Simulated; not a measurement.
## Eu on a Ga site in GaP: two starts of the same cell (charge -1)

Level of theory: PBE+U (Eu 6 eV), collinear spin, scalar-relativistic; plane waves to 420 eV (PAW set soft_2), k-mesh 2×2×2 shifted by half a step.

The host crystal:

```
CELL_PARAMETERS angstrom
0.00000 2.75256 2.75256
2.75256 0.00000 2.75256
2.75256 2.75256 0.00000
ATOMIC_POSITIONS crystal
Ga 0.00000 0.00000 0.00000
P 0.25000 0.25000 0.25000
```

The dopant sits at (0.000, 0.000, 0.000) in fractions of that cell, in a supercell of 32 atoms (matrix rows [[-1,-1,-1],[3,-1,-1],[-1,-1,3]]). The two runs start Eu with different moments and its neighbours at different distances; then the atoms relax.

```json
{"start": "first (2.75 to 2.77 Å to the neighbours)", "starting moment on Eu (μB)": "7", "final moment along the start's (μB)": "6.78", "moment of the cell (μB)": "7.00", "4f electrons (Löwdin, with covalent weight)": "7.0", "nearest neighbours (Å)": "4 P at 2.74", "gap on the mesh (eV)": "1.74", "carrier in a band of the host": "no"}
{"start": "second (2.64 Å to the neighbours)", "starting moment on Eu (μB)": "6", "final moment along the start's (μB)": "6.78", "moment of the cell (μB)": "7.00", "4f electrons (Löwdin, with covalent weight)": "7.0", "nearest neighbours (Å)": "4 P at 2.74", "gap on the mesh (eV)": "1.75", "carrier in a band of the host": "no"}
```

Question: Which start ends lower?

Answer: Neither: both end within 0.01 eV, with a moment that matches Eu2+ (4f7).

Caveats: open f or d shells may hold a state above the lowest; the supercell is small; the atoms kept the symmetry of the start, so a distorted state could lie lower.

Cost: 7 of the runs behind this took 2.3 s to 5.5 min of wall time each (median 15 s), on 8 threads of Intel Xeon at 2.5 GHz (Skylake/Cascade Lake). Among them: PBE cell relaxation (2 atoms), 4.4 s; PBE single point (32 atoms), 8.7 s; PBE phonon run, 15 s; PBE+U relaxation (3 runs, 32 atoms), 97 s to 5.5 min each. Each time covers all that its run computed. The machines were shared, and the program was a development build.
